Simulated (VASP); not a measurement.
Write the native input for VASP 6.6.1 that does the following.

```
Task                   : single point
Functional             : PBEsol
Potentials or basis    : VASP PAW PBE potentials, release 64 (Ag, I)
Cutoff                 : 520 eV
k mesh                 : 6 × 6 × 4
Occupations            : gaussian, width 0.05 eV
Spin                   : no spin polarisation
Dipole correction      : no
Further INCAR settings : ALGO = Normal; EDIFF = 1e-07; NBANDS = 26
```

The structure of AgI lies in POSCAR:

```
AgI
1.0
    4.4713877300      0.0000000000      0.0000000000
    0.0000000000      4.4713877300      0.0000000000
    0.0000000000      0.0000000000      6.9776711550
Ag I
2 2
Direct
    0.0000000000      0.0000000000      0.0000000000
    0.5000000000      0.5000000000      0.0000000000
    0.0000000000      0.5000000000      0.7208167600
    0.5000000000      0.0000000000      0.2791832400
```

Measurements of this composition are mostly on another form, of space group No. 229.

The cell isn't the ideal one: strain +0.000 along x and y, +0.050 along z, atoms carried along.

These files were run (other wordings do the same):

INCAR

```
SYSTEM = AgI
PREC = Accurate
ENCUT = 520
EDIFF = 1E-7
ISMEAR = 0
SIGMA = 0.05
LREAL = .FALSE.
LASPH = .TRUE.
NELM = 100
ALGO = Normal
ISIF = 2
LWAVE = .FALSE.
LCHARG = .FALSE.
GGA = PS
NBANDS = 26
```

KPOINTS

```
Automatic mesh
0
G
  6 6 4
  0 0 0
```

Potentials or basis: VASP PAW PBE potentials, release 64 (Ag, I).

The run is started by

```console
$ cat potpaw_PBE.64/Ag/POTCAR potpaw_PBE.64/I/POTCAR > POTCAR
$ mpirun -np 1 vasp_std > vasp.out
```

Results of the run:

- Pressure: -3.3 GPa
- Largest force: 0.767 eV/Å
- Band gap on the k mesh: 1.35 eV, direct

Caveat: the PAW data sets were made with another functional, which shifts forces and pressure a little; spin-orbit coupling is left out, which moves the levels of the heavy elements; this functional lacks dispersion, which binds the layers, so the pressure and a relaxed spacing across them are unreliable.

It took 60 s on 1 thread of AMD EPYC 9R45 96-Core Processor (Zen 5) (shared host), peak memory 0.27 GiB.
